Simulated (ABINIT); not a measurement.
Crystal: Mg5Se.

```
Se Mg
1.0
     5.42047   -1.72051    0.00000
     5.42047    1.72051    0.00000
    -2.39049    0.00000    7.55143
Se Mg
1 5
Direct
  0.58323 0.58323 0.70353
  0.27959 0.27959 0.67299
  0.95013 0.95013 0.45440
  0.65687 0.65687 0.29167
  0.33964 0.33964 0.10467
  0.02386 0.02386 0.93941
```

The cell comes from a database or a generator and needn't be the stable form of this composition.

- Program: ABINIT 10.8.3 (patched build)
- Task: relaxation of cell and atoms
- Functional: PBEsol
- Potentials or basis: JTH PAW PBE v2.0
- Cutoff: 517 eV
- k mesh: 5 × 5 × 2
- Occupations: fermi-dirac, width 0.05 eV
- Spin: no spin polarisation

At the start: pressure -0.9 GPa; volume 23.47 Å³/atom.

How do energy, volume and symmetry change on relaxing?

Over 24 steps the energy falls by 12.7 meV/atom and the volume is 22.52 Å³/atom (-4.1 %); space group Cm (No. 8, to 0.05 Å).

Step by step:
```
step  energy change (eV)  largest force (eV/Å)  pressure (GPa)  volume (Å³)
   1              0.0000                0.0858           -0.88       140.85
   2             -0.0047                0.0750           -0.79       140.47
   3             -0.0347                0.1400            0.58       135.44
   4             -0.0363                0.1309            0.41       135.97
   5             -0.0406                0.1182            0.07       136.98
   6             -0.0461                0.1170           -0.26       137.90
   7             -0.0496                0.1303           -0.36       138.00
   8             -0.0517                0.1435           -0.28       137.52
   9             -0.0530                0.1462           -0.17       137.04
  10             -0.0548                0.1393           -0.03       136.42
  11             -0.0582                0.1103            0.19       135.44
  12             -0.0616                0.0916            0.25       135.07
  13             -0.0657                0.1029            0.18       135.16
  14             -0.0670                0.1107            0.07       135.49
  15             -0.0679                0.1186           -0.02       135.76
  16             -0.0696                0.1169           -0.14       136.09
  17             -0.0721                0.0967           -0.23       136.23
  18             -0.0741                0.0658           -0.16       135.89
  19             -0.0747                0.0471           -0.04       135.51
  20             -0.0749                0.0394            0.02       135.32
  21             -0.0750                0.0343            0.05       135.20
  22             -0.0753                0.0237            0.11       135.02
  23             -0.0757                0.0175            0.13       134.96
  24             -0.0760                0.0193            0.09       135.09
```

Final structure:
```yaml
crystal:
  lattice:
    - [5.42701, -1.74841, 0.25088]
    - [5.42701, 1.74841, 0.25088]
    - [-2.04386, 0.00000, 7.02418]
  atoms:
    - { symbol: Se, position: [0.59508, 0.59508, 0.68479] }
    - { symbol: Mg, position: [0.28890, 0.28890, 0.67839] }
    - { symbol: Mg, position: [0.94819, 0.94819, 0.44976] }
    - { symbol: Mg, position: [0.65324, 0.65324, 0.30197] }
    - { symbol: Mg, position: [0.32765, 0.32765, 0.10842] }
    - { symbol: Mg, position: [0.02028, 0.02028, 0.94334] }
```

Caveat: the k mesh is coarse (spacing up to 0.42 Å⁻¹), so the values aren't converged; the PAW data sets were made with another functional, which shifts forces and pressure a little.

The PBEsol cell relaxation behind this (6 atoms in its input) took 7.8 min (wall time) on 4 MPI ranks of AMD EPYC 9R45 (Zen 5). Launch command: `mpirun --bind-to none -np 4 abinit run.abi > log 2>&1`. The host was shared, so the time is rough.
